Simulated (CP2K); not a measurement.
**K2Te under changes of volume**

One of the cells (45.145 Å³/atom); the others are scaled copies at fixed shape and fractional positions:

```
Te K
1.0
     5.76433    0.00000    0.00000
     2.88217    4.99206    0.00000
     2.88217    1.66402    4.70656
Te K
1 2
Direct
  0.00000 0.00000 0.00000
  0.75000 0.75000 0.75000
  0.25000 0.25000 0.25000
```

```yaml
Program: CP2K 2026.2
Functional: PBE
Potentials_or_basis: POTENTIAL_UZH Te GTH-PBE-q6, K GTH-PBE-q9; TZVP-MOLOPT-PBE-GTH basis
Density_cutoff: 6123 eV
k_mesh: 6 × 6 × 6
Occupations: fermi-dirac, width 0.05 eV
Spin: no spin polarisation
```

```csv
volume (Å³/atom),energy over the lowest point (meV/atom),pressure (GPa),gap on the mesh (eV)
42.436,19.47,1.6,2.34
43.339,11.77,1.2,2.29
44.242,6.16,0.8,2.24
45.145,2.45,0.5,2.20
46.048,?,?,?
46.951,0.00,0.0,2.11
47.854,0.93,-0.3,2.06
```

Task: What does the run at 46.048 Å³/atom give?

Result: Energy over the lowest point 0.46 meV/atom; pressure 0.2 GPa; gap on the mesh 2.15 eV.

Worked out: A Birch-Murnaghan fit of order 3 (a polynomial in V^(-2/3)) to the other rows has its minimum at 46.78 Å³/atom with B0 = V·E''(V) = 13.0 GPa and B' = 4.3. It gives 0.45 meV/atom at 46.048 Å³/atom, against the run's 0.46, and -dE/dV = 0.2 GPa, against 0.2. A straight line through the other rows of the gap, of slope -2.3 eV per unit of ln V, gives 2.15 eV, against the run's 2.15.

Energies are extrapolated to zero smearing.

Caveats: spin-orbit coupling is left out, which moves the levels of the heavy elements; the basis of atomic orbitals isn't converged, which shifts pressures, moduli and gaps.

A mesh can miss the band edges.

Time and hardware: 7 timed runs behind this (PBE single point; inputs of 3 atoms) took 29 to 41 s of wall time each (median 32 s), on one thread of Arm Neoverse V2. Launch command: `OMP_NUM_THREADS=1 cp2k.psmp -i k2te_eos.inp -o k2te_eos.out`. The hosts were shared, so the times are rough.
